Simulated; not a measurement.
Fitting the LDA energy curve of LaSb

```cif
data_structure
_symmetry_space_group_name_H-M 'P 1'
_symmetry_Int_Tables_number 1
_cell_length_a 4.5891
_cell_length_b 4.5891
_cell_length_c 4.5891
_cell_angle_alpha 60.000
_cell_angle_beta 60.000
_cell_angle_gamma 60.000
_cell_volume 68.34
loop_
_atom_site_label
_atom_site_type_symbol
_atom_site_fract_x
_atom_site_fract_y
_atom_site_fract_z
_atom_site_occupancy
La1 La 0.00000 0.00000 0.00000 1
Sb1 Sb 0.50000 0.50000 0.50000 1
```

The cell was scaled at fixed shape and fractions and run with an electronic-structure code, all-electron LAPW, scalar-relativistic; LDA, k mesh 7 × 7 × 7 on the cell of 2 atoms, fermi-dirac occupations of 0.05 eV, no spin polarisation, no spin-orbit coupling. Energies are those that the program minimises, any entropy of the smearing included. For a metal such a mesh isn't converged to the digits shown.

```csv
V (Å³/atom),energy over the lowest row (meV/atom)
32.1197,2.93
32.8031,0.00
33.4865,2.53
34.1699,9.96
34.8533,?
35.5367,37.59
36.2201,56.86
```

Q: Fit the third-order Birch-Murnaghan form, give V0, B0 and B′, and predict the energy left open.

A: With y = (V0/V)^(2/3), E = E0 + (9 V0 B0/16) [(y - 1)³ B′ + (y - 1)² (6 - 4y)]. Least squares through the rows shown give V0 = 32.8157 Å³/atom, E0 = -0.01 meV, B0 = 61.52 GPa (1 eV/Å³ = 160.218 GPa) and B′ = 4.34, with a largest miss of 0.01 meV. At V = 34.8533 the form with these constants gives 21.81 meV; the run gave 21.81 meV an atom.

Run time: a run of the LDA equation of state behind this (2 atoms in its input) took 64 s (wall time) on 2 threads of AMD EPYC 7571. The host was shared, so the time is rough. The program was a development build.
